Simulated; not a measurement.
# Calculated field gradients at the nuclei for TaAg₇S₆

The cell is an entry of the Crystallography Open Database (COD; perhaps a calculated or model structure), its atoms then relaxed with PBE in this cell.

```
Ta Ag S
1.0
     7.45300    0.00000    0.00000
     0.00000    7.40260    0.00000
    -7.44031    0.00000   10.54009
Ta Ag S
2 14 12
Direct
  0.00392 0.74698 0.49849
  0.00392 0.25302 0.99849
  0.47965 0.91935 0.21238
  0.47965 0.08065 0.71238
  0.84522 0.61255 0.14876
  0.84522 0.38745 0.64876
  0.05676 0.71383 0.02713
  0.05676 0.28617 0.52713
  0.42410 0.51222 0.23916
  0.42410 0.48778 0.73916
  0.70701 0.96535 0.98872
  0.70701 0.03465 0.48872
  0.36498 0.53650 0.43846
  0.36498 0.46350 0.93846
  0.25453 0.83152 0.79201
  0.25453 0.16848 0.29201
  0.38370 0.75535 0.61221
  0.38370 0.24465 0.11221
  0.89376 0.00310 0.37425
  0.89376 0.99690 0.87425
  0.23079 0.76724 0.26491
  0.23079 0.23276 0.76491
  0.85399 0.51378 0.35388
  0.85399 0.48622 0.85388
  0.47901 0.77277 0.02546
  0.47901 0.22723 0.52546
  0.86857 0.74419 0.62119
  0.86857 0.25581 0.12119
```

Atom numbers follow the list; atoms alike are taken as one site, whose name carries the number of the first.

All values are calculated (DFT, PBE, plane waves and PAW, scalar-relativistic, 420 eV cutoff, Γ-centred 5×4×3 k-points, Fermi–Dirac smearing 0.02 eV), not measured.

C_Q = eQV_zz/h, which is 24.18 MHz for Q = 1 b and V_zz = 10²¹ V/m²; η = (V_xx − V_yy)/V_zz. Directions are in the Cartesian axes of the cell vectors above, for the atom listed; none is given where the gradient is under 0.02 or η is above 0.95.

Problem. Give the quadrupolar parameters of the distinct sites.

Solution. 

| site | first atom | first shell | V_zz (10²¹ V/m²) | η | direction of V_zz (x, y, z) |
| --- | --- | --- | --- | --- | --- |
| Ta | 1 | 4 S at 2.30–2.32 Å | 10.54 | 0.73 | -0.30 0.91 -0.29 |
| Ag3 | 3 | 4 S at 2.57–2.64 Å | 3.50 | 0.79 | -0.47 0.80 -0.38 |
| Ag5 | 5 | 4 S at 2.53–2.71 Å; also 1 Ag at 2.89 Å | 5.78 | 0.96 | – |
| Ag7 | 7 | 3 S at 2.49–2.64 Å; also 4 Ag at 2.89–3.05 Å, 1 S at 3.19 Å | 6.77 | 1.00 | – |
| Ag9 | 9 | 3 S at 2.48–2.64 Å; also 2 Ag at 2.85–2.93 Å | 8.64 | 0.97 | – |
| Ag11 | 11 | 3 S at 2.46–2.57 Å | -7.93 | 1.00 | – |
| Ag13 | 13 | 3 S at 2.47–2.70 Å; also 3 Ag at 2.85–3.19 Å, 1 S at 3.31 Å | -9.71 | 0.89 | 0.04 0.83 -0.55 |
| Ag15 | 15 | 2 S at 2.50 Å, angle 130°; also 2 S at 2.98–3.03 Å | -8.82 | 0.49 | 0.35 0.07 0.94 |
| S17 | 17 | 1 Ta at 2.32 Å, 3 Ag at 2.48–2.70 Å; also 1 Ag at 3.03 Å | -5.81 | 0.31 | 0.82 -0.05 0.57 |
| S19 | 19 | 1 Ta at 2.31 Å, 3 Ag at 2.56–2.64 Å | -4.97 | 0.42 | -0.03 0.77 -0.64 |
| S21 | 21 | 6 Ag at 2.51–2.98 Å | -2.42 | 0.94 | 0.72 -0.05 0.69 |
| S23 | 23 | 1 Ta at 2.30 Å, 3 Ag at 2.49–2.71 Å; also 1 Ag at 3.31 Å | -4.72 | 0.98 | – |
| S25 | 25 | 5 Ag at 2.46–2.64 Å | 2.90 | 0.47 | -0.70 -0.09 0.70 |
| S27 | 27 | 1 Ta at 2.32 Å, 3 Ag at 2.50–2.68 Å | -5.60 | 0.14 | 0.75 -0.23 -0.63 |

At S17 and S19 V_zz points along its shortest bond, to Ta (within 7°) in each case. At Ag15 V_zz runs parallel to the line that joins its two neighbours (within 2°).

Without spin–orbit coupling the gradients at and beside Ta can be off by some per cent, at some sites by more. With these PAW files V_zz is typically within 2 to 3 % of all-electron values, but misses above 10 % occur on Ta. Where η is near 1 the sign of V_zz means little.

The relaxation (8 steps) took 14 min of wall time (56 min of CPU time) and 4.5 GiB at its peak, on 4 threads of Arm Neoverse V2 (aarch64; 8 cores open to the job, memory cap 8.0 GiB, no GPU), a shared host with a load of 0.6 a core.
